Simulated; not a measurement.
# Two runs on TiRh

The cell is COD entry 1523124, as deposited and not checked against the literature; nothing was relaxed. The listed cell was then made from it by scaling, straining or moving an atom.

First run: DFT, PBEsol, all-electron LAPW, scalar-relativistic.

Command: `dft run input.yaml --threads 1 --pin off --max-ram 2048MiB --backend cpu --events-out ev --progress --plain --runs-dir out` The run took 28 s on 1 thread of Arm Neoverse V1, with other jobs on the host, peak memory 0.5 GiB.

```yaml
crystal:
  lattice:
    - [2.9476166712, 0.0, 0.0]
    - [0.0, 2.9476166712, 0.0]
    - [0.0, 0.0, 3.3047241796]
  atoms:
    - { symbol: Ti, position: [0.5, 0.5, 0.5] }
    - { symbol: Rh, position: [0.0, 0.0, 0.0] }
kpoints:
  mp_grid: { grid: [11, 11, 10] }
scf:
  occupations: { method: fermi_dirac, width: 0.05 }
hamiltonian:
  xc: pbesol
  pseudopotentials: { kind: all_electron, lapw: { basis_error: 0.001 } }
output:
  forces: true
  stress: true
  eigenvalues: true
```

Result: converged; pressure 1.32 GPa; 10 SCF iterations.

Spin polarisation is left out, and whether a magnetic state lies lower isn't shown here.

The input is then changed:

```diff
@@ -11,4 +11,5 @@
 scf:
   occupations: { method: fermi_dirac, width: 0.05 }
+  convergence: { dr2_threshold: 1.0e-09 }
 hamiltonian:
   xc: pbesol
@@ -18,3 +19,4 @@
   stress: true
   eigenvalues: true
+accuracy: low
```

Q: What does the second run give?

A: It converged; energy at zero smearing 0.0 meV/atom from the first run; pressure 1.31 GPa; 13 SCF iterations.
